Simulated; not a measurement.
# Two states of Cr3Ir

```
Ir Cr
1.0
     4.69394    0.00000    0.00000
     0.00000    4.69394    0.00000
     0.00000    0.00000    4.69394
Ir Cr
2 6
Direct
  0.00000 0.00000 0.00000
  0.50000 0.50000 0.50000
  0.25000 0.00000 0.50000
  0.50000 0.75000 0.00000
  0.75000 0.00000 0.50000
  0.50000 0.25000 0.00000
  0.00000 0.50000 0.75000
  0.00000 0.50000 0.25000
```

Level: PBE; 420 eV; 4×4×4 Γ-centred mesh; cold occupations (width 0.1151 eV); the program, fixed geometry.

State A: Cr3 along (0.00, -1.00, 0.00), Cr4 along (0.86, 0.50, 0.00), Cr5 along (0.00, 1.00, 0.00), Cr6 along (-0.86, -0.50, 0.00), Cr7 along (0.87, -0.50, 0.00), Cr8 along (-0.87, 0.50, 0.00) (non-collinear spin). State B: Cr3 along (0.00, 0.00, 1.00), Cr4 along (0.00, 0.00, -1.00), Cr5 along (0.00, 0.00, 1.00), Cr6 along (0.00, 0.00, -1.00), Cr7 along (0.00, 0.00, 1.00), Cr8 along (0.00, 0.00, -1.00) (non-collinear spin).

**Question.** Which state is lower, and how do they differ?

**Answer.** State A is lower by 16.5 meV an atom at zero smearing.

| state | free energy (meV/atom) | largest moment in a small sphere (μB) | net moment (μB/cell) | gap on mesh (eV) | pressure (GPa) | largest force (eV/Å) |
| --- | --- | --- | --- | --- | --- | --- |
| A | 0.0 | 1.10 | 0.00 | metal | -2.6 | 0.02 |
| B | 16.3 | 1.01 | 0.00 | metal | -5.5 | 0.14 |

Origin: a database entry at a rescaled volume. Caveats: the k mesh is coarse if the cell is a metal.

Cost: of two timed runs behind this (inputs of 8 atoms), the shorter took 86 s of wall time and the longer 94 s, on 4 threads (processor not recorded). The program was a development build.
